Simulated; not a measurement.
## LuH2ClO2: a self-trapped hole?

All numbers are calculated (PBE+U (O 5.5 eV), collinear spin, no spin-orbit coupling; PAW set soft_2, 420 eV, k-mesh 2×2×2), not measured.

The relaxed host crystal (Kohn–Sham gap 5.11 eV):

```xyz
12
Lattice="6.3461 0.0000 0.0839 0.0000 3.5363 0.0000 -1.6449 0.0000 6.4788" Properties=species:S:1:pos:R:3 pbc="T T T"
Lu    1.5783    0.8841    0.6779
Lu    3.1229    2.6522    5.8848
H    -0.4768    2.6522    4.9803
H     5.1779    0.8841    1.5824
H     3.4206    2.6522    2.0024
H     1.2806    0.8841    4.5603
Cl    0.7411    2.6522    2.6798
Cl    3.9601    0.8841    3.8829
O    -0.8075    2.6522    5.8805
O     5.5087    0.8841    0.6822
O     3.1528    2.6522    1.0814
O     1.5484    0.8841    5.4813
```

One electron is taken from a supercell of 24 atoms over a uniform background. One run starts the hole on one O atom with its shell distorted, the others start it spread over all O atoms.

Problem. Does it trap?

Solution. 

```json
{"start": "on one atom, shell distorted", "energy over the spread, relaxed state (eV)": "0.00", "moment on the O atom (μB)": "0.00", "largest moment elsewhere (μB)": "0.19", "mean distance to its nearest H (Å; 0.959 in the host)": "0.960"}
{"start": "spread, atoms relaxed", "energy over the spread, relaxed state (eV)": "0.00", "moment on the O atom (μB)": "0.00", "largest moment elsewhere (μB)": "0.19", "mean distance to its nearest H (Å; 0.959 in the host)": "0.960"}
{"start": "spread, atoms held", "energy over the spread, relaxed state (eV)": "0.11", "moment on the O atom (μB)": "0.00", "largest moment elsewhere (μB)": "0.18", "mean distance to its nearest H (Å; 0.959 in the host)": "0.959"}
```

The hole doesn't stay on the atom: the run that started there ends spread out, with the energy of the spread state.

Caveats: bands were filled unevenly over the k points at some point of the run; the spread carrier fills a band of a small cell, which overstates trapping; the result hangs on the U chosen (O p shell); only this site and start were tried.

Time and hardware: 8 of the runs behind this took 3 s to 2.5 min of wall time each (median 23 s), on 8 threads of Intel Xeon at 2.6 GHz (Ice Lake). Of these: PBE+U single point (2 runs, 24 atoms), 3 to 9.8 s each; PBE+U cell relaxation (2 runs, 12 atoms), 22 to 28 s each; PBE+U relaxation (2 runs, 24 atoms), 24 to 48 s each; PBE phonon run, 2.5 min. Launch command: `dft run input.yaml --threads 8 --pin off --max-ram 14336MiB --backend cpu --events-out ev --progress --plain --runs-dir out`. This isn't a like-for-like benchmark. The machines were shared, and the program was a development build.
